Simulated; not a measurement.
A plane-wave DFT run (scalar-relativistic PAW potentials unless the input names others): input and command.

```yaml
crystal:
  lattice:
    - [-2.7488179299, 0.0, 0.0]
    - [-1.374408965, -2.3805461577, 0.0]
    - [0.0, 0.0, 9.9856021769]
  atoms:
    - { symbol: Mo, position: [0.0, 1.0, 0.8881439244] }
    - { symbol: Mo, position: [0.0, 1.0, 0.1268777035] }
    - { symbol: Mo, position: [0.0, 1.0, 0.3806331105] }
    - { symbol: Mo, position: [0.0, 1.0, 0.6343885174] }
basis:
  ecutwfc: 500
kpoints:
  mp_grid: { grid: [24, 24, 6] }
hamiltonian:
  xc: r2scan
scf:
  max_iter: 80
output:
  forces: true
  eigenvalues: true
  stress: true
```

```bash
dft run input.yaml --threads 2 --pin off --max-ram 5120MiB --backend cpu --events-out ev --progress --plain --runs-dir out
```

Task: What is wrong with this input?

Result: The program refuses it, because of no occupation method (scf.occupations: {"method": "gaussian", "width": 0.15} → not typed). With the sound run's settings it is accepted.

Abridged log:
```
Error: YAML parse error: `scf.occupations.method` is required: fixed only where the cell keeps a band gap throughout the run, explicit beside scf.occupations.values (under evaluate: without them), else a smearing such as fermi_dirac (scf.occupations.width is optional; its entry in the input reference gives the default)
```